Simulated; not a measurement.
W under changes of volume

One of the cells (15.848 Å³/atom); the others are scaled copies at fixed shape and fractional positions:

```
W
1.0
    -1.58234    1.58234    1.58234
     1.58234   -1.58234    1.58234
     1.58234    1.58234   -1.58234
W
1
Direct
  0.00000 0.00000 0.00000
```

| Quantity | Value |
| --- | --- |
| Program | unnamed code |
| Functional | r2SCAN |
| Potentials or basis | all-electron LAPW, scalar-relativistic |
| Cutoff | 286 eV (chosen from the basis error) |
| Basis error allowed | 0.001 eV/atom |
| k mesh | 12 × 12 × 12 |
| Occupations | fermi-dirac, width 0.05 eV |
| Spin | no spin polarisation |

| volume (Å³/atom) | energy over the lowest point (meV/atom) | pressure (GPa) |
| --- | --- | --- |
| 14.897 | 73.24 | 23.9 |
| 15.214 | 34.02 | 15.8 |
| 15.531 | 10.00 | 8.4 |
| 15.848 | 0.00 | 1.6 |
| 16.165 | 2.90 | -4.6 |
| 16.482 | 17.56 | -10.2 |
| 16.798 | ? | ? |

Task: What does the run at 16.798 Å³/atom give?

Result: Energy over the lowest point 42.87 meV/atom; pressure -15.3 GPa.

Worked out: A Birch-Murnaghan fit of order 3 (a polynomial in V^(-2/3)) to the other rows has its minimum at 15.93 Å³/atom with B0 = V·E''(V) = 319 GPa and B' = 3.3. It gives 43.02 meV/atom at 16.798 Å³/atom, against the run's 42.87, and -dE/dV = -15.5 GPa, against -15.3.

Energies are extrapolated to zero smearing.

The runs don't all hold the same shells in valence.

Timing: 7 timed runs behind this (r2SCAN single point) needed 16 to 23 s of wall time each (median 19 s), on one thread of AMD EPYC 7R43 (Zen 3). Launch command: `dft run input.yaml --threads 1 --pin off --max-ram 3072MiB --backend cpu --events-out ev --progress --plain --runs-dir out`. The hosts were shared with other jobs. The program was a development build.
